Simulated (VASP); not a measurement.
SiC (Moissanite 3C):

```
Si C
1.0
     0.00000    2.17900    2.17900
     2.17900    0.00000    2.17900
     2.17900    2.17900    0.00000
Si C
1 1
Direct
  0.00000 0.00000 0.00000
  0.75000 0.75000 0.75000
```

| Quantity | Value |
| --- | --- |
| Program | VASP 6.6.1 |
| Task | relaxation of cell and atoms |
| Functional | RPBE |
| Potentials or basis | VASP PAW PBE potentials, release 64 (Si, C) |
| Cutoff | 600 eV |
| k mesh | 10 × 10 × 10 |
| Occupations | fermi-dirac, width 0.05 eV |
| Spin | no spin polarisation |

At the start: pressure 5.9 GPa; volume 10.35 Å³/atom.

**Question.** How do energy, volume and symmetry change on relaxing?

**Answer.** Over 3 steps the energy falls by 5.1 meV/atom and the volume is 10.63 Å³/atom (+2.7 %); space group F-43m (No. 216, to 0.05 Å).

Step by step:
| step | energy change (eV) | largest force (eV/Å) | pressure (GPa) | volume (Å³) |
| --- | --- | --- | --- | --- |
| 1 | 0.0000 | 0.0000 | 5.87 | 20.69 |
| 2 | -0.0001 | 0.0000 | -5.31 | 21.85 |
| 3 | -0.0101 | 0.0000 | 0.00 | 21.26 |

Final structure:
```
CELL_PARAMETERS angstrom
0.00000 2.19878 2.19878
2.19878 0.00000 2.19878
2.19878 2.19878 0.00000
ATOMIC_POSITIONS crystal
Si 0.00000 0.00000 0.00000
C 0.75000 0.75000 0.75000
```

Caveat: the PAW data sets were made with another functional, which shifts forces and pressure a little.

Time and hardware: the RPBE cell relaxation behind this (2 atoms in its input) took 26 s (wall time) on one MPI rank of Intel Xeon Platinum 8375C (Ice Lake). Launch command: `mpirun -np 1 vasp_std > vasp.out`. The host was shared, so the time is rough.
